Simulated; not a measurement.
Runs of the program on YHg. It takes space group Pm-3m (No. 221, cubic). Conventional cell: a = 3.680 Å, b = 3.680 Å, c = 3.680 Å, α = 90.00°, β = 90.00°, γ = 90.00°. Hg (site symmetry m-3m) is surrounded by 8 Y at 3.19 Å. Y (site symmetry m-3m) has 8 Hg at 3.19 Å as nearest neighbours.

```tsv
level	pressure (GPa)	relaxed volume (Å³/atom)
PBE	0.0	25.87
RPBE	0.0	(a)
PBEsol	0.0	(b)
BLYP	0.0	27.08
revPBE	0.0	26.49
```

Alike in all rows: task relaxation of cell and atoms; potentials or basis all-electron LAPW, scalar-relativistic; no spin polarisation; cell relaxed; k mesh 7 × 7 × 7; smearing fermi-dirac 0.05 eV; basis error allowed 0.001 eV/atom.

Task: Fill in the values left out.

Result: (a) 26.74; (b) 24.62.

Run times: 5 timed runs behind this (inputs of 2 atoms) took 18 to 24 s of wall time each (median 23 s), on one thread of Arm Neoverse V2. The hosts were shared, so the times are rough. The program was a development build.
